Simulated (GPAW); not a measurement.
Runs of GPAW 26.7.0 on MgB2. The structure is hexagonal, space group P6/mmm (No. 191). The conventional cell has a = 3.085 Å, b = 3.085 Å, c = 3.523 Å, α = 90.00°, β = 90.00°, γ = 120.00°. Mg (site symmetry 6/mmm) is surrounded by 12 B at 2.51 Å. Around B (site symmetry -6m2) lie 3 B at 1.78 Å. 

| task | level | potentials or basis | cell | k mesh | cutoff (eV) | maxiter | optimizer | fmax | max steps | convergence | gap on the mesh (eV) | pressure (GPa) | relaxed volume (Å³/atom) |
| --- | --- | --- | --- | --- | --- | --- | --- | --- | --- | --- | --- | --- | --- |
| relaxation of cell and atoms | PBEsol+D4 | PAW data sets generated in the run's folder for this functional, pw | relaxed | 7 × 7 × 6 | 800 | 150 | BFGS | 0.02 eV/Å | 60 | density=1e-05 forces=0.0001 | none | -0.1 | (b) |
| relaxation of cell and atoms | PBEsol+D3 | PAW data sets generated in the run's folder for this functional, pw | relaxed | 7 × 7 × 6 | 800 | 150 | BFGS | 0.02 eV/Å | 60 | density=1e-05 forces=0.0001 | none | -0.1 | 9.29 |
| relaxation of cell and atoms | PBEsol+D3(BJ)+ATM | PAW data sets generated in the run's folder for this functional, pw | relaxed | 7 × 7 × 6 | 800 | 150 | BFGS | 0.02 eV/Å | 60 | density=1e-05 forces=0.0001 | none | -0.1 | 9.28 |
| relaxation of cell and atoms | PBEsol+D3(BJ) | PAW data sets generated in the run's folder for this functional, pw | relaxed | 7 × 7 × 6 | 800 | 150 | BFGS | 0.02 eV/Å | 60 | density=1e-05 forces=0.0001 | none | -0.2 | 9.23 |
| relaxation of cell and atoms | PBEsol | PAW data sets generated in the run's folder for this functional, pw | relaxed | 7 × 7 × 6 | 800 | 150 | BFGS | 0.02 eV/Å | 60 | density=1e-05 forces=0.0001 | none | 0.0 | 9.48 |
| single point | PBE | GPAW PAW data sets (gpaw-data 1.2.1), pw | as given | 8 × 8 × 6 | 600 | 120 | - | - | - | default | none | -1.1 | - |
| single point | LDA | the program's PAW data sets (release 1.2.1) made for this functional, other valence, pw | as given | 8 × 8 × 6 | 650 | 120 | - | - | - | default | none | (a) | - |

Alike in all rows: no spin polarisation; smearing fermi-dirac 0.05 eV.

**Question.** Fill in the values left out.

**Answer.** (a) -6.2; (b) 9.34.

Caveats: the real-space grid changes only in steps as the cell moves (some runs); pairwise dispersion overbinds metals, which lowers pressure and volume (some runs); the cutoff is short for stress and forces, so pressures can be off by a GPa or more (some runs).

A gap of «none» marks a metal or a gap under the smearing width.

The runs don't all hold the same shells in valence.

Timing: 7 timed runs behind this (inputs of 3 atoms) took 10 to 76 s of wall time each (median 39 s), on one thread of various Arm Neoverse and Intel Xeon processors. Among them: PBE single point, 10 s; LDA single point, 11 s; PBEsol cell relaxation, 21 s; PBEsol+D3(BJ) cell relaxation, 39 s; PBEsol+D3 cell relaxation, 39 s; PBEsol+D4 cell relaxation, 76 s. This isn't a like-for-like benchmark. The hosts were shared with other jobs, which can slow a run.
